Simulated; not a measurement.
Slab: SnSe, a slab with vacuum.

```xyz
4
Lattice="4.2853 0.0000 0.0000 0.0000 4.2853 0.0000 0.0000 0.0000 10.9907" Properties=species:S:1:pos:R:3 pbc="T T T"
Sn    0.0000    2.1427    6.8996
Sn    2.1427    0.0000    4.0911
Se    0.0000    2.1427    4.2200
Se    2.1427    0.0000    6.7707
```

* Program: an electronic-structure code
* Task: single point
* Functional: PBE
* Potentials or basis: all-electron LAPW, scalar-relativistic
* Cutoff: 260 eV (chosen from the basis error)
* Basis error allowed: 0.001 eV/atom
* k mesh: 6 × 6 × 3
* Occupations: fermi-dirac, width 0.05 eV
* Spin: no spin polarisation

On this cell: largest force 0.248 eV/Å; band gap on the k mesh 1.53 eV, direct.

The same run follows on a disturbed copy (atoms moved at random, drawn with an rms of 0.05 Å):

```
CELL_PARAMETERS angstrom
4.28533 0.00000 0.00000
0.00000 4.28533 0.00000
0.00000 0.00000 10.99069
ATOMIC_POSITIONS crystal
Sn 0.99366 0.51993 0.63154
Sn 0.49755 0.00585 0.37607
Se 0.99860 0.49211 0.38146
Se 0.51271 0.99708 0.61488
```

What changes?

The energy moves by +6.3 meV/atom; largest force 0.680 eV/Å; band gap on the k mesh 1.51 eV, direct.

Forces on the atoms (eV/Å):
```
Sn   0.027 -0.020 -0.261
Sn  -0.031  0.028 -0.580
Se   0.094  0.009  0.167
Se  -0.089 -0.016  0.674
```

Stress tensor (GPa, compression positive):
```
 0.55 -0.06 -0.12
-0.06  0.59 -0.08
-0.12 -0.08  0.83
```

Caveats: spin-orbit coupling is left out, which moves the levels of the heavy elements.

A k mesh can miss the band edges.

Of two timed runs behind this (PBE single point; inputs of 4 atoms), the shorter took 25 s of wall time and the longer 2.5 min, on 2 threads of Arm Neoverse V2. Launch command: `dft run input.yaml --threads 2 --pin off --max-ram 6144MiB --backend cpu --events-out ev --progress --plain --runs-dir out`. The hosts were shared, and the program was a development build.
